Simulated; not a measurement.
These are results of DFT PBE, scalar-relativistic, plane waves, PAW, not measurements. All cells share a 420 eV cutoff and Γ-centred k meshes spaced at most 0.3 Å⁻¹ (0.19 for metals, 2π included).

All energies are static (0 K, no zero-point motion). The comparison covers the computed candidates alone. No run is spin-polarised.

Problem. Order these relaxed structures of YSF by energy, lowest first, with the energy over the lowest of them.
A.

```cif
data_structure
_symmetry_space_group_name_H-M 'P4/nmm:1'
_symmetry_Int_Tables_number 129
_cell_length_a 3.7878
_cell_length_b 3.7878
_cell_length_c 6.8699
_cell_angle_alpha 90.000
_cell_angle_beta 90.000
_cell_angle_gamma 90.000
_cell_volume 98.57
loop_
_atom_site_label
_atom_site_type_symbol
_atom_site_symmetry_multiplicity
_atom_site_Wyckoff_symbol
_atom_site_fract_x
_atom_site_fract_y
_atom_site_fract_z
_atom_site_occupancy
Y1 Y 2 c 0.00000 0.50000 0.22855 1
S1 S 2 c 0.00000 0.50000 0.64346 1
F1 F 2 a 0.00000 0.00000 0.00000 1
```

B.

```cif
data_structure
_symmetry_space_group_name_H-M 'P6_3/mmc'
_symmetry_Int_Tables_number 194
_cell_length_a 4.0655
_cell_length_b 4.0655
_cell_length_c 16.8065
_cell_angle_alpha 90.000
_cell_angle_beta 90.000
_cell_angle_gamma 120.000
_cell_volume 240.57
loop_
_atom_site_label
_atom_site_type_symbol
_atom_site_symmetry_multiplicity
_atom_site_Wyckoff_symbol
_atom_site_fract_x
_atom_site_fract_y
_atom_site_fract_z
_atom_site_occupancy
Y1 Y 2 c 0.33333 0.66667 0.25000 1
Y2 Y 2 a 0.00000 0.00000 0.00000 1
S1 S 4 f 0.33333 0.66667 0.08556 1
F1 F 2 d 0.33333 0.66667 0.75000 1
F2 F 2 b 0.00000 0.00000 0.25000 1
```

C.

```cif
data_structure
_symmetry_space_group_name_H-M 'P6_3/mmc'
_symmetry_Int_Tables_number 194
_cell_length_a 3.9396
_cell_length_b 3.9396
_cell_length_c 7.6090
_cell_angle_alpha 90.000
_cell_angle_beta 90.000
_cell_angle_gamma 120.000
_cell_volume 102.28
loop_
_atom_site_label
_atom_site_type_symbol
_atom_site_symmetry_multiplicity
_atom_site_Wyckoff_symbol
_atom_site_fract_x
_atom_site_fract_y
_atom_site_fract_z
_atom_site_occupancy
Y1 Y 2 d 0.33333 0.66667 0.75000 1
S1 S 2 a 0.00000 0.00000 0.50000 1
F1 F 2 c 0.66667 0.33333 0.75000 1
```

Solution. A (0 meV/atom), B (23 meV/atom), C (68 meV/atom).

Wall-clock times, where recorded: PBE relaxation (2 atoms), 25 s on one thread; PBE cell relaxation (5 runs, 2 to 32 atoms), 13 s to 1.8 min each on 1 to 2 threads. They ran on Arm Neoverse V1 or Intel Xeon 6975P-C (Granite Rapids), where recorded. Each time covers all that its run computed. Some hosts were shared, and the program was a development build.
